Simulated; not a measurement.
## ZnO under strains and displacements

All numbers below come from DFT PBEsol, scalar-relativistic, plane waves, PAW.

Settings: cutoff 420 eV, Γ-centred mesh 14×14×14 on the computed 2-atom cell, Gaussian smearing of 0.05 eV; no spin polarisation.

Reference cell:

```xyz
2
Lattice="0.0000 2.1694 2.1694 2.1694 0.0000 2.1694 2.1694 2.1694 0.0000" Properties=species:S:1:pos:R:3 pbc="T T T"
Zn    0.0000    0.0000    0.0000
O     2.1694    2.1694    2.1694
```

Each variant moves atoms of this cell by the vectors given, if any (Å), and then applies a symmetric strain (tensor components, Cartesian axes). The reference cell isn't relaxed at this level. Energies are per atom at zero smearing, counted from the lowest variant. Pressure is positive in compression.

1. no strain; moves: Zn1 (0.000, 0.000, 0.045)
2. no strain; moves: O2 (0.000, 0.000, 0.090)
3. strain (xx yy zz yz xz xy, %) 0.12 0.12 0.12 0.00 0.00 0.00
4. strain (xx yy zz yz xz xy, %) -1.68 -1.68 -1.68 0.00 0.00 0.00
5. strain (xx yy zz yz xz xy, %) -1.62 -1.62 -1.62 0.00 0.00 0.00

```csv
variant,ΔE (meV/atom),P (GPa),largest force (eV/Å),gap on mesh (eV),space group
1,15.2,-8.44,0.07,0.65,I4mm
2,17.7,-8.01,0.16,0.66,I4mm
3,16.5,-9.11,0.00,0.63,Fm-3m
4,0.0,-0.15,0.00,0.87,Fm-3m
5,0.0,-0.50,0.00,0.86,Fm-3m
```

This rock-salt form isn't the usual stable structure of the compound.

Time and hardware: 5 timed runs behind this (PBEsol single point; inputs of 2 atoms) took 4.1 to 15 s of wall time each (median 5.4 s), on one thread (processor not recorded). Launch command: `dft run input.yaml --threads 1 --pin off --max-ram 1331MiB --backend cpu --events-out ev --progress --plain --runs-dir out`. The program was a development build.
